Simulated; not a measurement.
# BaTe: a relaxation

Aim: a sound relaxation of BaTe. The structure is shown as the input types it.

Method: Kohn-Sham DFT, with the functional, basis and potentials that each input names.

1 further run of the same task is left out (it didn't finish).

**1. The starting structure**

The structure is cubic, space group Fm-3m (No. 225). The conventional cell has a = 6.820 Å, b = 6.820 Å, c = 6.820 Å, α = 90.00°, β = 90.00°, γ = 90.00°. Around Ba (site symmetry m-3m) lie 6 Te at 3.41 Å. Te (site symmetry m-3m) has 6 Ba at 3.41 Å as nearest neighbours.

Structure file:

```
Ba Te
1.0
     0.00000    3.41000    3.41000
     3.41000    0.00000    3.41000
     3.41000    3.41000    0.00000
Ba Te
1 1
Cartesian
  0.0000 0.0000 0.0000
  3.4100 3.4100 3.4100
```

**2. Running it**

File input.yaml:

```yaml
crystal:
  lattice:
    - [0.0, 3.41, 3.41]
    - [3.41, 0.0, 3.41]
    - [3.41, 3.41, 0.0]
  atoms:
    - { symbol: Ba, position: [0.0, 0.0, 0.0] }
    - { symbol: Te, position: [0.5, 0.5, 0.5] }
kpoints:
  mp_grid: { grid: [6, 6, 6] }
scf:
  occupations: { method: fixed }
  max_iter: 75
hamiltonian:
  xc: lda
  pseudopotentials: { kind: paw }
  hubbard: { sites: [{ species: Te, l: p, u_eff: -5.0 }] }
relax:
  f_tol: 0.002
  max_steps: 80
  cell: {}
output:
  forces: true
  stress: true
```

Started as:

```
> dft run input.yaml --threads 1 --pin off --max-ram 1228MiB --backend cpu --events-out ev --progress --plain --runs-dir out
```

Q: Will this input give a usable result? If not, why, and what should change?

This run ends as converged, with warnings (metallic iterate). Convergence says nothing about whether the input makes sense.

In the input, hamiltonian.hubbard.sites is [{species: Te, l: p, u_eff: -5.0}]. A U of this value distorts the shell's occupations and the levels near the Fermi energy.

Run again and compare: delete hamiltonian.hubbard.sites.

Timing: of two timed runs behind this (inputs of 2 atoms), the shorter took 15 s of wall time and the longer 39 s, on one thread of Arm Neoverse N1. Among them: LDA relaxation, 39 s. The hosts were shared, and the program was a development build.
